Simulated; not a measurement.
**Straining Be$_{2}$B**

Theory: DFT PBE, scalar-relativistic, plane waves, PAW. (420 eV cutoff, 12×12×8 k-mesh, Gaussian smearing of 0.10 eV, no spin polarisation)

The relaxed crystal:

```xyz
6
Lattice="2.2845 2.2845 0.0000 -2.2845 2.2845 0.0000 0.0000 0.0000 4.5690" Properties=species:S:1:pos:R:3 pbc="T T T"
Be   -1.1423    1.1423    3.4268
Be    1.1423    1.1423    3.4268
Be    1.1423    1.1423    1.1423
Be   -1.1423    1.1423    1.1423
B     0.0000    0.0000    0.0000
B     0.0000    2.2845    2.2845
```

Deformation: biaxial strain in the a-b plane, with the length and tilt of c and the atoms relaxed, all within the symmetry that the strain leaves. Energies are extrapolated to zero smearing.

| strain (%) | ΔE (meV/atom) | a (Å) | b (Å) | c (Å) |
| --- | --- | --- | --- | --- |
| -6.0 | 50.6 | 3.037 | 3.037 | 4.835 |
| -4.0 | 24.9 | 3.102 | 3.102 | 4.746 |
| -2.0 | 6.7 | 3.166 | 3.166 | 4.621 |
| +0.0 | 0.0 | 3.231 | 3.231 | 4.569 |
| +2.0 | 6.9 | 3.295 | 3.295 | 4.530 |
| +4.0 | 25.8 | 3.360 | 3.360 | 4.491 |
| +6.0 | 55.2 | 3.425 | 3.425 | 4.447 |

Does one stiffness describe the whole range?

No: the innermost pair of points gives (1/V) d²E/dε² = 685 GPa and a cubic fit over all points 586 GPa, so terms beyond the third order count over this range.

How does the free axis c answer a small strain?

Between the innermost points its strain is -0.50 times the applied one.

Wall times with 6 atoms in the input, where recorded: PBE single point, 4.8 s; PBE cell relaxation (6 runs), 25 to 41 s each. They ran on one thread (processor not recorded). The times give a sense of scale, and aren't a controlled comparison. The program was a development build.
